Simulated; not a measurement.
# Be: structure and electronic structure

Aim: relax Be, then solve it with and without frozen cores. The runs shown use PAW, LAPW and crystal datasets. Its runs: relaxed (PAW); the reference run (LAPW, PAW and crystal datasets).

Program: an electronic-structure code. Level of theory: DFT r²SCAN, with the methods named in each step. These are calculated values, not measurements.

### 1 Starting point

It takes space group P6_3/mmc (No. 194, hexagonal). The conventional cell has a = 2.287 Å, b = 2.287 Å, c = 3.583 Å, α = 90.00°, β = 90.00°, γ = 120.00°. Around Be (site symmetry -6m2) lie 12 Be at 2.23 to 2.29 Å.

Coordinates:

```
CELL_PARAMETERS angstrom
2.28660 0.00000 0.00000
-1.14330 1.98025 0.00000
0.00000 0.00000 3.58330
ATOMIC_POSITIONS crystal
Be 0.33333 0.66667 0.25000
Be 0.66667 0.33333 0.75000
```

Atoms are numbered in the order of the input: Be1, Be2.

### 2 Relaxed, PAW

input.yaml reads:

```yaml
crystal:
  lattice:
    - [2.2866, 0.0, 0.0]
    - [-1.1433, 1.9802536883, 0.0]
    - [0.0, 0.0, 3.5833]
  atoms:
    - { symbol: Be, position: [0.3333333333, 0.6666666667, 0.25] }
    - { symbol: Be, position: [0.6666666667, 0.3333333333, 0.75] }
kpoints:
  mp_grid: { grid: [25, 25, 14] }
scf:
  occupations: { method: fermi_dirac, width: 0.05 }
hamiltonian:
  xc: r2scan
  pseudopotentials: { kind: paw }
output:
  forces: true
  stress: true
relax:
  f_tol: 0.003
  max_steps: 80
  cell: {}
```

The run is started by

```
$ dft run input.yaml --threads 1 --pin off --max-ram 3072MiB --backend cpu --events-out ev --progress --plain --runs-dir out
```

The log of the run (excerpt; [...] marks lines left out):

```text
[...]
Pseudopotentials: kind: paw
Pseudopotential: Be, paw, valence charge 2, recommended cutoff 500 eV (meta_gga)
Functional definition: r2SCAN
[...]
Crystal: 2 atoms, lattice volume = 16.225 Å³
Basis set: ecut = 500 eV, 403 PW (Γ), exchange–correlation on 72×72×108 points (64 copies of the dense FFT grid, shifted against one another)
Bands: 6, of which v1, the nominal top of the filled ones, is band 2 counted from 1 (1 counted from 0)
Symmetry: 24 space group operations
Space group: P63/mmc (ITA 194), of the structure as read, at distance tolerance 2.5e-5 Å
k-points: 520 of 8750
[...]
SCF iter   1: F=—  HF=-186.656397 eV  |F-HF|=—  |Δ(HF+E_count)|=         —  Δρ=3.63e-3  dr2=1.62e-3  dr2_τ=5.46e-2  ethr=1.77e-3  ⟨swp⟩=5.9  Hψ=28785  notcnv=0
[...]
relax step   1: F+E_penalty+E_count = -186.66807860 eV  Δ(F+E_penalty+E_count) = +0.000e0 eV  max|allowed force component| = 1.295e-16 eV/Å  Δτ_max = 0.0000 Å  P = -3.027 GPa  Ω = 16.225 Å³  (6 SCF iters, dr2 threshold 1.00e-7 eV, accepted)
[...]
relax step   4: F+E_penalty+E_count = -186.67279531 eV  Δ(F+E_penalty+E_count) = -1.007e-5 eV  max|allowed force component| = 3.978e-16 eV/Å  Δτ_max = 0.0000 Å  P = -0.003 GPa  Ω = 15.807 Å³  energy of the carried Pulay correction = +3.686e-6 eV  (2 SCF iters, dr2 threshold 1.98e-7 eV, accepted)
[...]
relax step   5: F+E_penalty+E_count = -186.67279043 eV  Δ(F+E_penalty+E_count) = +4.875e-6 eV  max|allowed force component| = 3.146e-16 eV/Å  Δτ_max = 0.0000 Å  P = -0.002 GPa  Ω = 15.807 Å³  stress off target by 3.63e-2 GPa  SCF on the basis re-selected at this cell (its energy is not [...]
SCF converged after 3 iterations
Free energy (F): -186.672790 eV
[...]
E sigma→0 (E₀):  -186.671935 eV
Entropy (-TS):   -0.001710 eV (-0.855 meV/atom)
Fermi energy:    8.362113 eV
[...]
--- Forces (eV/Å), atoms counted from 1 ---
  atom   1  Be     0.00000000     0.00000000     0.00000000
  atom   2  Be     0.00000000    -0.00000000    -0.00000000
[...]
--- Stress (GPa, compression-positive) ---
        0.015316       0.000000       0.000000
       -0.000000       0.015316       0.000000
        0.000000       0.000000      -0.036254
  P = ⅓ Tr σ = -0.0019 GPa (-0.019 kbar)
--- Relaxed structure (4 steps of the walk, 4 accepted, 1 SCFs on fresh bases) ---
  F+E_penalty+E_count = -186.67279043 eV   max|allowed force component| = 3.146e-16 eV/Å   (the final SCF, on the basis selected at the relaxed cell)
  cell:  # Å, volume = 15.8074 Å³
    - [2.260460231104446, 0.0, 0.0]
    - [-1.130230115552223, 1.957615984380893, 0.0]
    - [0.0, 0.0, 3.572210205357428]
  atoms:
    - { symbol: Be, position: [0.3333333333333333, 0.6666666666666666, 0.25000000000000006] }
    - { symbol: Be, position: [0.6666666666666667, 0.3333333333333333, 0.7500000000000002] }
```

Wall time 22 s (1 thread of Intel Xeon Platinum 8375C at 2.90GHz (Ice Lake), shared host); peak memory 0.47 GiB.

The steps of the relaxation:

| step | energy from step 1 (eV/cell) | largest force component (eV/Å) | pressure (GPa) | volume (Å³) |
| --- | --- | --- | --- | --- |
| 1 | 0.0000 | 0.0000 | -3.03 | 16.23 |
| 2 | -0.0040 | 0.0000 | -1.29 | 15.98 |
| 3 | -0.0047 | 0.0000 | 0.13 | 15.79 |
| 4 | -0.0047 | 0.0000 | 0.00 | 15.81 |
| 5 | -0.0047 | 0.0000 | 0.00 | 15.81 |

Step 1 is the start. Step 5 repeats the geometry before on a plane-wave basis chosen anew for that cell, so the energy can jump there without any move; the table keeps such jumps.

| input's cell | before | after | change |
| --- | --- | --- | --- |
| a (Å) | 2.287 | 2.260 | -1.1 % |
| b (Å) | 2.287 | 2.260 | -1.1 % |
| c (Å) | 3.583 | 3.572 | -0.3 % |
| volume (Å³/atom) | 8.11 | 7.90 | -2.6 % |

### 3 The relaxed cell, LAPW

input.yaml reads:

```yaml
crystal:
  lattice:
    - [2.2604602311, 0.0, 0.0]
    - [-1.1302301156, 1.9576159844, 0.0]
    - [0.0, 0.0, 3.5722102054]
  atoms:
    - { symbol: Be, position: [0.3333333333, 0.6666666667, 0.25] }
    - { symbol: Be, position: [0.6666666667, 0.3333333333, 0.75] }
kpoints:
  mp_grid: { grid: [25, 25, 14] }
scf:
  occupations: { method: fermi_dirac, width: 0.05 }
hamiltonian:
  xc: r2scan
  pseudopotentials: { kind: all_electron, lapw: { basis_error: 0.0005 } }
output:
  forces: true
  stress: true
  eigenvalues: true
```

The run is started by

```
$ dft run input.yaml --threads 1 --pin off --max-ram 3072MiB --backend cpu --events-out ev --progress --plain --runs-dir out
```

The log of the run (excerpt; [...] marks lines left out):

```text
LAPW: plane waves up to 6.558 Å⁻¹, error target 5.0e-4 eV per atom; small_component_spin mean_spin; Be in spheres of 1.106 Å, 4 of its electrons in bands, Dirac shells []
[...]
Pseudopotentials: kind: all_electron
Pseudopotential: Be, LAPW, valence charge 4, Koelling and Harmon's equation, gaussian nucleus
[... 1 set-up line as earlier in the session ...]
[...]
Crystal: 2 atoms, lattice volume = 15.807 Å³
Basis set: ecut = 163.84686873052524 eV, 73 PW (Γ), exchange–correlation at level 3
Bands: 8, of which v1, the nominal top of the filled ones, is band 4 counted from 1 (3 counted from 0)
[... 2 set-up lines as earlier in the session ...]
k-points: 520 of 8750
[...]
SCF iter   1: F=—  HF=-805.010448 eV  |F-HF|=—  |Δ(HF+E_count)|=         —  Δρ=1.29e-2  dr2=1.99e-2  dr2_τ=2.26e-3  ethr=2.49e-4  ⟨swp⟩=3.0  Hψ=37876  notcnv=0
[...]
the basis was enlarged: its passes take 823.1 KiB over the memory plan, 1 of 1 planned eigensolver slots
SCF iter   5: F=-804.996785 eV  HF=-804.996785 eV  |F-HF|=1.51e-7  |Δ(HF+E_count)|=   3.76e-6  Δρ=6.33e-6  dr2=5.17e-9  dr2_τ=1.80e-10  ethr=4.31e-10  ⟨swp⟩=3.0  Hψ=10992  notcnv=0
[...]
SCF converged after 5 iterations
Free energy (F): -804.996785 eV
[...]
E sigma→0 (E₀):  -804.995930 eV
Entropy (-TS):   -0.001710 eV (-0.855 meV/atom)
Fermi energy:    8.849743 eV
[...]
--- Forces (eV/Å), atoms counted from 1 ---
  atom   1  Be    -0.00000000     0.00000000     0.00000000
  atom   2  Be     0.00000000    -0.00000000     0.00000000
[...]
--- Stress (GPa, compression-positive) ---
        0.052360      -0.000000       0.000000
        0.000000       0.052360       0.000000
        0.000000       0.000000      -0.000207
  P = ⅓ Tr σ = 0.0348 GPa (0.348 kbar)
--- Band table (eV; the first three rows and the last of 520) ---
  k-point 0: bands = ["-93.8429", "-93.8133", "-3.5236", "3.9319", "9.7132", "26.1575", "26.1575", "29.1877"]
[...]
```

Wall time 14 s (1 thread of Intel Xeon Platinum 8375C at 2.90GHz (Ice Lake), shared host); peak memory 0.42 GiB.

In short: pressure 0.03 GPa; no gap.

### 4 The relaxed cell, PAW

input.yaml, as its differences from that of step 3:

```diff
@@ -14,3 +14,3 @@
   xc: r2scan
-  pseudopotentials: { kind: all_electron, lapw: { basis_error: 0.0005 } }
+  pseudopotentials: { kind: paw }
 output:
```

The run is started by

```
$ dft run input.yaml --threads 1 --pin off --max-ram 3072MiB --backend cpu --events-out ev --progress --plain --runs-dir out
```

The log of the run (excerpt; [...] marks lines left out):

```text
[...]
[... 3 set-up lines as earlier in the session ...]
[...]
Crystal: 2 atoms, lattice volume = 15.807 Å³
Basis set: ecut = 500 eV, 391 PW (Γ), exchange–correlation on 72×72×108 points (64 copies of the dense FFT grid, shifted against one another)
Bands: 6, of which v1, the nominal top of the filled ones, is band 2 counted from 1 (1 counted from 0)
[... 2 set-up lines as earlier in the session ...]
k-points: 520 of 8750
[...]
SCF iter   1: F=—  HF=-186.661966 eV  |F-HF|=—  |Δ(HF+E_count)|=         —  Δρ=3.78e-3  dr2=1.69e-3  dr2_τ=5.79e-2  ethr=1.77e-3  ⟨swp⟩=5.9  Hψ=28804  notcnv=0
[...]
SCF iter   6: F=-186.672790 eV  HF=-186.672790 eV  |F-HF|=1.40e-9  |Δ(HF+E_count)|=   5.83e-7  Δρ=1.38e-5  dr2=2.44e-8  dr2_τ=6.46e-10  ethr=2.50e-9  ⟨swp⟩=3.0  Hψ=9888  notcnv=0
[...]
SCF converged after 6 iterations
Free energy (F): -186.672790 eV
[...]
E sigma→0 (E₀):  -186.671935 eV
Entropy (-TS):   -0.001710 eV (-0.855 meV/atom)
Fermi energy:    8.362091 eV
[...]
--- Forces (eV/Å), atoms counted from 1 ---
  atom   1  Be    -0.00000000     0.00000000     0.00000000
  atom   2  Be     0.00000000    -0.00000000     0.00000000
[...]
--- Stress (GPa, compression-positive) ---
        0.015744      -0.000000       0.000000
       -0.000000       0.015744       0.000000
        0.000000       0.000000      -0.036245
  P = ⅓ Tr σ = -0.0016 GPa (-0.016 kbar)
--- Band table (eV; the first three rows and the last of 520) ---
  k-point 0: bands = ["-4.0095", "3.4454", "9.2265", "25.6716", "25.6716", "28.7027"]
[...]
```

Wall time 5.7 s (1 thread of Intel Xeon Platinum 8375C at 2.90GHz (Ice Lake), shared host); peak memory 0.45 GiB.

Result: pressure 0.00 GPa; no gap.

### 5 The relaxed cell, crystal datasets

input.yaml, as its differences from that of step 4:

```diff
@@ -14,3 +14,3 @@
   xc: r2scan
-  pseudopotentials: { kind: paw }
+  pseudopotentials: { kind: all_electron, datasets: crystal }
 output:
```

The run is started by

```
$ dft run input.yaml --threads 1 --pin off --max-ram 3072MiB --backend cpu --events-out ev --progress --plain --runs-dir out
```

The log of the run (excerpt; [...] marks lines left out):

```text
[...]
band count auto-derived: 7 (N_el = 4.0; filled up to band 2; 6 by the electrons, moments and atoms)
[...]
[... 1 set-up line as earlier in the session ...]
Pseudopotential: Be, paw, valence charge 2, recommended cutoff 220 eV (normal), Koelling and Harmon's equation, gaussian nucleus
[... 1 set-up line as earlier in the session ...]
[...]
Crystal: 2 atoms, lattice volume = 15.807 Å³
Basis set: ecut = 220 eV, 111 PW (Γ), exchange–correlation on 45×45×72 points (27 copies of the dense FFT grid, shifted against one another)
Bands: 7, of which v1, the nominal top of the filled ones, is band 2 counted from 1 (1 counted from 0)
[... 2 set-up lines as earlier in the session ...]
k-points: 520 of 8750
[...]
Past the cutoffs: a stress includes 0.0037 GPa for waves and charges beyond them, in addition to the slope of what the spheres take
In the spheres:  the bands' charges fall short by 3.6e-7 e at most (sound up to 1e-3)
Fermi energy:    8.849431 eV
[...]
  The terms above E_closure are by the made datasets' own strengths, without shells solved beside the bands.
--- Forces (eV/Å), atoms counted from 1 ---
  atom   1  Be    -0.00000000     0.00000000     0.00000000
  atom   2  Be     0.00000000    -0.00000000     0.00000000
[...]
--- Stress (GPa, compression-positive) ---
        0.048169       0.000000       0.000000
       -0.000000       0.048169       0.000000
        0.000000       0.000000      -0.010031
  P = ⅓ Tr σ = 0.0288 GPa (0.288 kbar)
--- Band table (eV; the first three rows and the last of 520) ---
  k-point 0: bands = ["-3.5234", "3.9317", "9.7137", "26.1561", "26.1561"]
[...]
```

Run time: 15 s. Hardware: 1 thread of Intel Xeon Platinum 8375C at 2.90GHz (Ice Lake), shared host; peak memory 0.45 GiB.

Result: pressure 0.03 GPa; no gap.

### 6 All runs together

| run | pressure (GPa) | SCF cycles, all passes | time |
| --- | --- | --- | --- |
| Relaxed cell, LAPW | 0.03 | 5 | 14 s |
| Relaxed cell, PAW | 0.00 | 6 | 5.7 s |
| Relaxed cell, crystal datasets | 0.03 | 6 | 15 s |

### 7 What came out

```
             quantity                    value
volume, relaxed (PAW)  7.904 Å³/atom, P6_3/mmc
           gap (LAPW)                     none
```

In words: Relaxing changes the volume by -2.6 %, to 7.90 Å³/atom. There is no gap at this level; the crystal is a metal here. In pressure, PAW differs from LAPW by -0.04 GPa.
